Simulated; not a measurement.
Does relaxation matter for the field gradients of CdSe with arsenic replacing Se?

Start: a supercell of CdSe (wurtzite type, P6_3mc) built from a structure deposited in the COD (the entry's cell lengths or inner coordinates differ somewhat from later room-temperature determinations), with all atoms left at the host's positions.

```cif
data_Cd16AsSe15
_symmetry_space_group_name_H-M 'P3m1'
_symmetry_Int_Tables_number 156
_cell_length_a 8.6000
_cell_length_b 8.6000
_cell_length_c 14.0400
_cell_angle_alpha 90.000
_cell_angle_beta 90.000
_cell_angle_gamma 120.000
loop_
_atom_site_label
_atom_site_type_symbol
_atom_site_symmetry_multiplicity
_atom_site_Wyckoff_symbol
_atom_site_fract_x
_atom_site_fract_y
_atom_site_fract_z
Cd1 Cd 1 a 0.0000 0.0000 0.0000
Cd2 Cd 1 a 0.0000 0.0000 0.5000
Cd3 Cd 3 d 0.0000 0.5000 0.0000
Cd4 Cd 3 d 0.0000 0.5000 0.5000
Cd9 Cd 3 d 0.1667 0.8333 0.2500
Cd10 Cd 3 d 0.1667 0.8333 0.7500
Cd15 Cd 1 c 0.6667 0.3333 0.2500
Cd16 Cd 1 c 0.6667 0.3333 0.7500
As As 1 a 0.0000 0.0000 0.1925
Se18 Se 1 a 0.0000 0.0000 0.6925
Se19 Se 3 d 0.0000 0.5000 0.1925
Se20 Se 3 d 0.0000 0.5000 0.6925
Se25 Se 3 d 0.1667 0.8333 0.4425
Se26 Se 3 d 0.1667 0.8333 0.9425
Se31 Se 1 c 0.6667 0.3333 0.4425
Se32 Se 1 c 0.6667 0.3333 0.9425
```

One atom of each set is listed.

Level of theory: DFT, PBE, plane waves and PAW, scalar-relativistic, collinear spin, 420 eV cutoff, Γ-centred 3×3×2 k-points, Fermi–Dirac smearing 0.01 eV. Start moments as typed (μB): 1 on each As, none on the rest.

The largest force at the start is 0.77 eV/Å. Relaxing the ions at fixed cell moves them by 0.098 Å at most (atom 16, Cd) and 0.053 Å rms.

| site | moved (Å) | first shell before | first shell after | V_zz before (10²¹ V/m²) | η before |
| --- | --- | --- | --- | --- | --- |
| Cd1 | 0.076 | 3 Se at 2.61 Å, 1 As at 2.70 Å | 1 As at 2.56 Å, 3 Se at 2.65 Å | -1.17 | 0.00 |
| Cd2 | 0.022 | 4 Se at 2.61–2.70 Å | 4 Se at 2.64 Å | 2.80 | 0.00 |
| Cd4 | 0.049 | 4 Se at 2.61–2.70 Å | 4 Se at 2.63 Å | 2.97 | 0.02 |
| Cd9 | 0.085 | 3 Se at 2.61–2.70 Å, 1 As at 2.61 Å | 1 As at 2.59 Å, 3 Se at 2.64–2.65 Å | 2.41 | 0.57 |
| Cd10 | 0.010 | 4 Se at 2.61–2.70 Å | 4 Se at 2.63 Å | 2.80 | 0.01 |
| Cd15 | 0.043 | 4 Se at 2.61–2.70 Å | 4 Se at 2.63–2.66 Å | 2.58 | 0.00 |
| Cd16 | 0.098 | 4 Se at 2.61–2.70 Å | 4 Se at 2.63 Å | 3.15 | 0.00 |
| As | 0.063 | 4 Cd at 2.61–2.70 Å | 4 Cd at 2.56–2.59 Å | -11.36 | 0.00 |
| Se19 | 0.039 | 4 Cd at 2.61–2.70 Å | 4 Cd at 2.63–2.65 Å | 4.39 | 0.97 |
| Se20 | 0.037 | 4 Cd at 2.61–2.70 Å | 4 Cd at 2.63 Å | -1.19 | 0.07 |
| Se25 | 0.018 | 4 Cd at 2.61–2.70 Å | 4 Cd at 2.63–2.64 Å | -2.69 | 0.31 |
| Se26 | 0.065 | 4 Cd at 2.61–2.70 Å | 4 Cd at 2.63–2.65 Å | -1.91 | 0.30 |
| Se31 | 0.091 | 4 Cd at 2.61–2.70 Å | 4 Cd at 2.63–2.66 Å | -1.18 | 0.00 |
| Se32 | 0.023 | 4 Cd at 2.61–2.70 Å | 4 Cd at 2.63–2.64 Å | -1.44 | 0.00 |

**Question.** What are V_zz and η after the relaxation?

**Answer.** 

| site | V_zz after | η after | change of V_zz |
| --- | --- | --- | --- |
| Cd1 | -6.08 | 0.00 | -4.91 |
| Cd2 | 0.15 | 0.00 | -2.65 |
| Cd4 | -0.67 | 0.65 | – |
| Cd9 | -3.11 | 0.63 | – |
| Cd10 | 0.28 | 0.94 | -2.52 |
| Cd15 | 1.44 | 0.00 | -1.14 |
| Cd16 | -1.01 | 0.00 | -4.16 |
| As | -11.11 | 0.00 | +0.25 |
| Se19 | 4.42 | 0.40 | +0.03 |
| Se20 | 0.52 | 0.83 | +1.71 |
| Se25 | -1.65 | 0.62 | +1.04 |
| Se26 | -0.90 | 0.71 | +1.01 |
| Se31 | 0.15 | 0.00 | +1.33 |
| Se32 | 0.39 | 0.00 | +1.83 |

The largest change of V_zz along a kept axis is on Cd1, from -1.17 to -6.08. In per cent, |V_zz| changes by -95 to -44 on Cd, -2 on As, -39 to +1 on Se (all sites that start above 2, bar those whose gradient vanishes or changes sign or whose main axis turns by over 40°). Where |V_zz| stays above 0.1 and the axes keep their order, η moves most on Cd10, from 0.01 to 0.94. On Se26 V_xx and V_yy change places (or their axes turn by over 50°), so the two values of η hide a larger change. V_zz changes sign on Cd16 (same axis), Se32 (same axis), Se20 (axis turned by 12°), Se31 (same axis). On Cd4, Cd9 the largest principal value lies along another axis in the second run, so the two V_zz can't be compared directly. The table leaves out 2 of the 16 sites, with |V_zz| up to 3.26; their tensors move by 2.89 at most along any direction. The statements above cover all sites. The host's own positions weren't relaxed first, so part of the change far from the defect can be the host's relaxation.

The defect repeats with the cell of 32 atoms, so it feels its images: sites between two images don't show the values beside a lone defect, and zeros or small values of η there can come from the images' arrangement. Cd and Se carry a gradient in the pure host already, so the values there aren't the defect's effect alone. The defect cell has no gap above 0.1 eV on its mesh, so the values can hang on the smearing and the k-mesh. Without spin–orbit coupling (the program notes it for Cd) the gradients can shift by some per cent, and by up to a factor of two, as the program warns. The run lost most of its start moments on As; a state with other moments may lie lower.
Before: The neighbours have not yet relaxed around the defect (largest force 0.77 eV/Å), so a real crystal will differ.
After: The relaxation keeps the site symmetry 3m of the start, so the impurity can move only along its axis; a distortion that would localise the partly filled state isn't explored.

Timing: of two timed runs behind this (inputs of 32 atoms), the shorter needed 5.8 min of wall time and the longer 23 min, on 4 threads of Arm Neoverse V1. Launch command: `dft run input.yaml --threads 4 --pin off --max-ram 10240MiB --backend cpu --events-out ev --progress --plain --runs-dir out`. The machines were shared, and the program was a development build.
